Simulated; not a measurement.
## Mn3Si: the effect of functional

Crystal: Mn3Si.

```
CELL_PARAMETERS angstrom
0.00000 2.82233 2.82233
2.82233 0.00000 2.82233
2.82233 2.82233 0.00000
ATOMIC_POSITIONS crystal
Mn 0.75000 0.75000 0.75000
Mn 0.25000 0.25000 0.25000
Mn 0.50000 0.50000 0.50000
Si 0.00000 0.00000 0.00000
```

The cell isn't the ideal one: volume scaled by 0.96.

Alike in all runs:

| Item | Value |
| --- | --- |
| Program | unnamed code |
| Task | single point |
| Potentials or basis | all-electron LAPW, scalar-relativistic |
| Cutoff | 291 eV (chosen from the basis error) |
| Basis error allowed | 0.002 eV/atom |
| k mesh | 8 × 8 × 8 |
| Occupations | fermi-dirac, width 0.05 eV |
| Spin | collinear spin, ferromagnetic start |
| Starting moments | [4.0, 4.0, 4.0, 0.0] μB |

Q: One run gave: pressure -17.1 GPa; moment 1.11 μB. Which functional did it use?
A. LDA
B. r2SCAN
C. PBEsol

A: A.

```csv
functional,pressure (GPa),moment (μB)
LDA,-17.1,1.11
PBEsol,-8.8,1.02
r2SCAN,0.2,1.00
```

Caveats: the starting moments weren't kept.

Wall times with 4 atoms in the input: LDA single point, 19 s; PBEsol single point, 22 s; r2SCAN single point, 2.2 min. They ran on 4 threads of Arm Neoverse V1. The times give a sense of scale, and aren't a controlled comparison. The hosts were shared with other jobs. The program was a development build.
